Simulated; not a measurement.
The following input was run with an electronic-structure code.

```yaml
crystal:
  lattice:
    - [0.0, 3.18266425, 3.18266425]
    - [3.18266425, 0.0, 3.18266425]
    - [3.18266425, 3.18266425, 0.0]
  atoms:
    - { symbol: Ga, position: [0.25, 0.25, 0.25] }
    - { symbol: Bi, position: [0.0, 0.0, 0.0] }
basis:
  ecutwfc: 420
kpoints:
  mp_grid: { grid: [12, 12, 12] }
hamiltonian:
  xc: pbe
scf:
  occupations: { method: gaussian, width: 0.1 }
output:
  forces: true
  stress: true
  eigenvalues: true
relax:
  adjacent_minimum: "off"
  f_tol: 0.005
  max_steps: 80
  cell: { stress_tol: 0.05 }
```

Launched with
```bash
dft run input.yaml --threads 1 --pin off --max-ram 2560MiB --backend cpu --events-out ev --progress --plain --runs-dir out
```

The calculation used DFT PBE, scalar-relativistic, plane waves, PAW.

Abridged output:

```
Pseudopotentials: kind: paw
Pseudopotential: Ga, paw, valence charge 13, recommended cutoff 420 eV (normal)
Pseudopotential: Bi, paw, valence charge 15, recommended cutoff 420 eV (normal)
Functional definition: PBE
Crystal: 2 atoms, lattice volume = 64.477 Å³
Basis set: ecut = 420 eV, 1243 PW (Γ), exchange–correlation on 64×64×64 points (8 copies of the dense FFT grid, shifted against one another)
Bands: 18, of which v1, the nominal top of the filled ones, is band 14 counted from 1 (13 counted from 0)
Symmetry: 24 space group operations
Space group: F-43m (ITA 216), of the structure as read, at distance tolerance 4.0e-5 Å
k-points: 72 of 1728 (time reversal used)
Initial density: superposition of atomic densities (neutral atoms: chi_scale 0, normalization atom), corrected by the library's trained network
Initial wavefunctions: pseudopotential atomic-orbital guess
Functional: x = pbe(κ = 0.804, μ = 0.21951497), c = pbe(β = 0.06672455)
SCF iter   1: F=—  HF=-16179.547901 eV  |F-HF|=—  |Δ(HF+E_count)|=         —  Δρ=1.35e-3  dr2=2.35e-3  ethr=1.77e-3  ⟨swp⟩=5.7  Hψ=6497  notcnv=0
SCF iter   2: F=—  HF=-16179.547324 eV  |F-HF|=—  |Δ(HF+E_count)|=   5.77e-4  Δρ=9.57e-4  dr2=1.42e-3  ethr=8.40e-6  ⟨swp⟩=2.0  Hψ=2188  notcnv=0
SCF iter   3: F=—  HF=-16179.547544 eV  |F-HF|=—  |Δ(HF+E_count)|=   2.20e-4  Δρ=5.46e-4  dr2=2.45e-4  ethr=5.09e-6  ⟨swp⟩=2.2  Hψ=1993  notcnv=0
SCF iter   4: F=—  HF=-16179.547574 eV  |F-HF|=—  |Δ(HF+E_count)|=   3.04e-5  Δρ=2.87e-4  dr2=7.51e-5  ethr=8.77e-7  ⟨swp⟩=2.0  Hψ=1945  notcnv=0
SCF iter   5: F=—  HF=-16179.547620 eV  |F-HF|=—  |Δ(HF+E_count)|=   4.57e-5  Δρ=1.30e-4  dr2=1.70e-5  ethr=2.68e-7  ⟨swp⟩=2.0  Hψ=2305  notcnv=0
SCF iter   6: F=—  HF=-16179.547647 eV  |F-HF|=—  |Δ(HF+E_count)|=   2.69e-5  Δρ=6.78e-5  dr2=2.10e-6  ethr=6.08e-8  ⟨swp⟩=2.0  Hψ=1946  notcnv=0
SCF iter   7: F=-16179.547650 eV  HF=-16179.547650 eV  |F-HF|=3.07e-7  |Δ(HF+E_count)|=   3.06e-6  Δρ=1.29e-5  dr2=8.21e-8  ethr=3.57e-10  ⟨swp⟩=5.0  Hψ=7217  notcnv=0
SCF 1 converged in 7 iterations: F = -16179.547650 eV  dr2 = 8.21e-8
relax step   1: F+E_penalty+E_count = -16179.54764993 eV  Δ(F+E_penalty+E_count) = +0.000e0 eV  max|allowed force component| = 1.480e-16 eV/Å  Δτ_max = 0.0000 Å  P = +1.583 GPa  Ω = 64.477 Å³  (7 SCF iters, dr2 threshold 1.00e-7 eV, accepted)
Crystal: 2 atoms, lattice volume = 68.103 Å³
Basis set: ecut = 420 eV, 1363 PW (Γ), exchange–correlation on 64×64×64 points (8 copies of the dense FFT grid, shifted against one another)
Initial density: handed on by an earlier stage of this run
Initial wavefunctions: those handed on with the density
SCF iter   1: F=—  HF=-16179.557910 eV  |F-HF|=—  |Δ(HF+E_count)|=         —  Δρ=1.42e-3  dr2=1.84e-3  ethr=6.17e-6  ⟨swp⟩=3.1  Hψ=9416  notcnv=0
SCF iter   2: F=—  HF=-16179.557975 eV  |F-HF|=—  |Δ(HF+E_count)|=   6.46e-5  Δρ=6.78e-4  dr2=3.59e-4  ethr=6.17e-6  ⟨swp⟩=2.2  Hψ=1646  notcnv=0
SCF iter   3: F=—  HF=-16179.558109 eV  |F-HF|=—  |Δ(HF+E_count)|=   1.34e-4  Δρ=2.62e-4  dr2=7.59e-5  ethr=1.28e-6  ⟨swp⟩=2.0  Hψ=1945  notcnv=0
SCF iter   4: F=—  HF=-16179.558076 eV  |F-HF|=—  |Δ(HF+E_count)|=   3.34e-5  Δρ=5.34e-5  dr2=1.78e-6  ethr=2.71e-7  ⟨swp⟩=2.0  Hψ=1945  notcnv=0
SCF iter   5: F=—  HF=-16179.558077 eV  |F-HF|=—  |Δ(HF+E_count)|=   1.14e-6  Δρ=2.41e-5  dr2=2.54e-7  ethr=7.14e-10  ⟨swp⟩=7.7  Hψ=7343  notcnv=0
SCF iter   6: F=-16179.558077 eV  HF=-16179.558077 eV  |F-HF|=2.51e-8  |Δ(HF+E_count)|=   4.00e-7  Δρ=4.34e-6  dr2=1.12e-8  ethr=7.14e-10  ⟨swp⟩=6.0  Hψ=5951  notcnv=0
SCF 2 converged in 6 iterations: F = -16179.558077 eV  dr2 = 1.12e-8
relax step   2: F+E_penalty+E_count = -16179.55807714 eV  Δ(F+E_penalty+E_count) = -1.043e-2 eV  max|allowed force component| = 6.014e-17 eV/Å  Δτ_max = 0.0000 Å  P = -0.498 GPa  Ω = 68.103 Å³  energy of the carried Pulay correction = -6.615e-4 eV  (6 SCF iters, dr2 threshold 2.00e-7 eV, accepted)
Crystal: 2 atoms, lattice volume = 67.199 Å³
SCF iter   1: F=—  HF=-16179.559760 eV  |F-HF|=—  |Δ(HF+E_count)|=         —  Δρ=3.39e-4  dr2=1.02e-4  ethr=3.57e-7  ⟨swp⟩=2.3  Hψ=8273  notcnv=0
SCF iter   2: F=—  HF=-16179.559758 eV  |F-HF|=—  |Δ(HF+E_count)|=   2.55e-6  Δρ=1.61e-4  dr2=1.93e-5  ethr=3.57e-7  ⟨swp⟩=2.4  Hψ=1897  notcnv=0
SCF iter   3: F=—  HF=-16179.559763 eV  |F-HF|=—  |Δ(HF+E_count)|=   5.59e-6  Δρ=6.12e-5  dr2=3.83e-6  ethr=6.88e-8  ⟨swp⟩=2.0  Hψ=1945  notcnv=0
SCF iter   4: F=-16179.559762 eV  HF=-16179.559762 eV  |F-HF|=1.08e-8  |Δ(HF+E_count)|=   1.24e-6  Δρ=1.26e-5  dr2=8.55e-8  ethr=7.14e-10  ⟨swp⟩=4.9  Hψ=7392  notcnv=0
SCF 3 converged in 4 iterations: F = -16179.559762 eV  dr2 = 8.55e-8
relax step   3: F+E_penalty+E_count = -16179.55976212 eV  Δ(F+E_penalty+E_count) = -1.685e-3 eV  max|allowed force component| = 6.476e-17 eV/Å  Δτ_max = 0.0000 Å  P = -0.037 GPa  Ω = 67.199 Å³  energy of the carried Pulay correction = -5.001e-4 eV  (4 SCF iters, dr2 threshold 2.00e-7 eV, accepted)
Initial wavefunctions: pseudopotential atomic-orbital guess (no wavefunctions were taken with the density)
SCF iter   1: F=—  HF=-16179.555148 eV  |F-HF|=—  |Δ(HF+E_count)|=         —  Δρ=4.64e-4  dr2=5.37e-6  ethr=1.63e-7  ⟨swp⟩=3.5  Hψ=9934  notcnv=0
SCF iter   2: F=—  HF=-16179.558959 eV  |F-HF|=—  |Δ(HF+E_count)|=   3.81e-3  Δρ=2.33e-4  dr2=1.10e-6  ethr=1.92e-8  ⟨swp⟩=2.7  Hψ=1997  notcnv=0
SCF iter   3: F=—  HF=-16179.560045 eV  |F-HF|=—  |Δ(HF+E_count)|=   1.09e-3  Δρ=8.94e-5  dr2=2.70e-7  ethr=3.95e-9  ⟨swp⟩=2.9  Hψ=2214  notcnv=0
SCF iter   4: F=—  HF=-16179.560225 eV  |F-HF|=—  |Δ(HF+E_count)|=   1.80e-4  Δρ=1.73e-5  dr2=1.27e-7  ethr=9.64e-10  ⟨swp⟩=2.0  Hψ=1946  notcnv=0
SCF iter   5: F=—  HF=-16179.560229 eV  |F-HF|=—  |Δ(HF+E_count)|=   3.88e-6  Δρ=2.62e-6  dr2=9.99e-10  ethr=4.53e-10  ⟨swp⟩=2.0  Hψ=1945  notcnv=0
SCF iter   6: F=—  HF=-16179.560229 eV  |F-HF|=—  |Δ(HF+E_count)|=   1.23e-7  Δρ=5.11e-7  dr2=1.92e-10  ethr=3.57e-12  ⟨swp⟩=2.0  Hψ=2309  notcnv=0
SCF iter   7: F=—  HF=-16179.560229 eV  |F-HF|=—  |Δ(HF+E_count)|=  5.84e-10  Δρ=1.65e-7  dr2=2.23e-11  ethr=1.00e-12  ⟨swp⟩=3.0  Hψ=2039  notcnv=0
SCF iter   8: F=-16179.560229 eV  HF=-16179.560229 eV  |F-HF|=9.09e-12  |Δ(HF+E_count)|=  1.15e-10  Δρ=4.74e-8  dr2=3.62e-12  ethr=1.00e-12  ⟨swp⟩=6.7  Hψ=5914  notcnv=0
SCF 4 converged in 8 iterations: F = -16179.560229 eV  dr2 = 3.62e-12
SCF converged after 8 iterations
Free energy (F): -16179.560229 eV
Harris-Foulkes:  -16179.560229 eV  (|F-HF|=9.09e-12)
Internal energy: -16179.559119 eV  (E = F + TS)
E sigma→0 (E₀):  -16179.559674 eV
Entropy (-TS):   -0.001110 eV (-0.555 meV/atom)
Fermi energy:    6.964085 eV
--- Per-component energies (eV) ---
  E_band       = -218.948917
  E_kinetic    = 417.181858
  E_local      = -3966.467112  (includes V_loc(G=0)·N_el)
  E_nonlocal   = 981.910860
  E_hartree    = 1621.895983
  E_xc         = -218.959279
  E_vxc        = -200.372159  (∫ρ·V_xc dr)
  E_paw        = -12650.926210  (= ΣΔE_a)
  E_vpaw       = -694.993848  (= ΣTr[D̂ρ^β])
  E_aug_tail   = -0.000543  (compensation charges beyond the density's cutoff)
  E_ewald      = -2364.194675
  E_smearing   = -0.001110  (= −TS)
--- Forces (eV/Å), atoms counted from 1 ---
  atom   1  Ga     0.00000000     0.00000000     0.00000000
  atom   2  Bi     0.00000000     0.00000000     0.00000000
--- Stress (GPa, compression-positive) ---
       -0.042067       0.000000       0.000000
        0.000000      -0.042067       0.000000
        0.000000       0.000000      -0.042067
  P = ⅓ Tr σ = -0.0421 GPa (-0.421 kbar)
--- Band table (eV; the first three rows and the last of 72) ---
  k-point 0: bands = ["-15.5414", "-15.5414", "-15.5414", "-15.5119", "-15.5119", "-7.9545", "-7.9545", "-7.9545", "-7.9224", "-7.9224", "-4.9145", "5.0001", "7.1005", "7.1005", "7.1005", "9.7731", "9.7731", "9.7731"]
  k-point 1: bands = ["-15.5413", "-15.5409", "-15.5409", "-15.5118", "-15.5118", "-7.9567", "-7.9539", "-7.9539", "-7.9225", "-7.9225", "-4.8608", "4.5387", "6.9923", "6.9923", "7.2436", "9.8887", "9.9199", "9.9199"]
  k-point 2: bands = ["-15.5412", "-15.5399", "-15.5399", "-15.5116", "-15.5116", "-7.9628", "-7.9524", "-7.9524", "-7.9228", "-7.9228", "-4.7058", "3.6095", "6.7435", "6.7435", "7.2583", "10.2509", "10.2509", "10.4540"]
  k-point 71: bands = ["-15.5409", "-15.5370", "-15.5294", "-15.5129", "-15.5077", "-7.9992", "-7.9406", "-7.9399", "-7.9255", "-7.9252", "-3.4216", "0.7107", "4.1334", "4.3665", "10.2733", "10.5104", "11.3426", "11.6795"]
--- Relaxed structure (3 steps of the walk, 3 accepted, 1 SCFs on fresh bases) ---
  F+E_penalty+E_count = -16179.56022898 eV   max|allowed force component| = 6.014e-17 eV/Å   (the final SCF, on the basis selected at the relaxed cell)
  cell:  # Å, volume = 67.1995 Å³
    - [0.0, 3.22684875, 3.22684875]
    - [3.22684875, 0.0, 3.22684875]
    - [3.22684875, 3.22684875, 0.0]
  atoms:
    - { symbol: Ga, position: [0.25, 0.25, 0.25] }
    - { symbol: Bi, position: [0.0, 0.0, 0.0] }
```

The relaxation met its thresholds.

The run took 46 s on 1 thread of Arm Neoverse V1, on a shared host, peak memory 0.41 GiB.

Spin–orbit coupling is left out, which can shift energies with elements as heavy as these.